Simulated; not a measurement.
# YbS: the cost of one run

Program: an electronic-structure code. Level of theory: DFT PBE+U (U_eff = 6 eV on Yb 4f), scalar-relativistic, plane waves, PAW. These are calculated values, not measurements.

**1. The structure to begin with**

Symmetry: Fm-3m, No. 225, cubic system. Conventional cell: a = 5.711 Å, b = 5.711 Å, c = 5.711 Å, α = 90.00°, β = 90.00°, γ = 90.00°. Yb (site symmetry m-3m) is surrounded by 6 S at 2.86 Å. S (site symmetry m-3m) is surrounded by 6 Yb at 2.86 Å.

Structure file:

```
CELL_PARAMETERS angstrom
0.00000 2.85533 2.85533
2.85533 0.00000 2.85533
2.85533 2.85533 0.00000
ATOMIC_POSITIONS crystal
Yb 0.50000 0.50000 0.50000
S 0.00000 0.00000 0.00000
```

An earlier run at PBE+U (U_eff = 6 eV on Yb 4f) left this cell at 23.279 Å³/atom and 0.00 GPa (10×10×10 mesh).

Volume factors to run: 0.980, 1.020, 0.960, 1.040.

**2. Scaling the volume by 0.980**

The input, input.yaml:

```yaml
crystal:
  lattice:
    - [0.0, 2.8361649946, 2.8361649946]
    - [2.8361649946, 0.0, 2.8361649946]
    - [2.8361649946, 2.8361649946, 0.0]
  atoms:
    - { symbol: Yb, position: [0.5, 0.5, 0.5] }
    - { symbol: S, position: [0.0, 0.0, 0.0] }
basis:
  ecutwfc: 420
  ecutrho_ratio: 4
kpoints:
  mp_grid: { grid: [10, 10, 10] }
hamiltonian:
  xc: pbe
  hubbard: { sites: [{ species: Yb, l: f, u_eff: 6.0 }] }
scf:
  occupations: { method: gaussian, width: 0.05 }
output:
  forces: true
  stress: true
  eigenvalues: true
  populations: true
  hubbard: { sites: [{ species: Yb, l: f }] }
```

Run with:

```console
$ dft run input.yaml --threads 2 --pin off --max-ram 5120MiB --backend cpu --events-out ev --progress --plain --runs-dir out
```

What time and memory should one allow on 2 threads of Intel Xeon at 2.50GHz (Skylake/Cascade Lake), shared host?

About 19 s, with a peak of 0.4 GiB.
